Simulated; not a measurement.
## NbGa3 (I4/mmm)

These are results of an electronic-structure code, DFT r2SCAN, scalar-relativistic, plane waves, PAW, not measurements.

Settings: cutoff 500 eV, Γ-centred mesh 16×16×16 on the computed 4-atom cell, Gaussian smearing of 0.10 eV; no spin polarisation.

The structure is relaxed at this level of theory with its symmetry kept.

The structure is tetragonal, space group I4/mmm (No. 139). Conventional cell: a = 3.791 Å, b = 3.791 Å, c = 8.721 Å, α = 90.00°, β = 90.00°, γ = 90.00°. Nb (site symmetry 4/mmm) is surrounded by 12 Ga at 2.68 to 2.89 Å. Ga (site symmetry 4/mmm) is surrounded by 4 Nb at 2.68 Å and 8 Ga at 2.89 Å. Ga (site symmetry -4m2) has 8 Ga at 2.68 to 2.89 Å and 4 Nb at 2.89 Å as nearest neighbours.

| Quantity | Value |
| --- | --- |
| Volume per atom | 15.67 Å³ |
| Formation energy from the elements' standard states (uncorrected) | -0.348 eV/atom |
| Generalised Kohn–Sham band gap | none (metal) |
| Density of states at the Fermi level | 0.67 states/eV per cell |
| Löwdin character within 0.5 eV of the Fermi level | Nb 4d 72 %, Ga 4p 20 % |
| Bader charges (e) | Nb (1 in the cell) 0.68, Ga (1 in the cell) -0.25, Ga (2 in the cell) -0.21 |

Cost: 1 run of about 3.7 core-minutes, on Intel Xeon Platinum 8559C (Emerald Rapids) (shared hosts).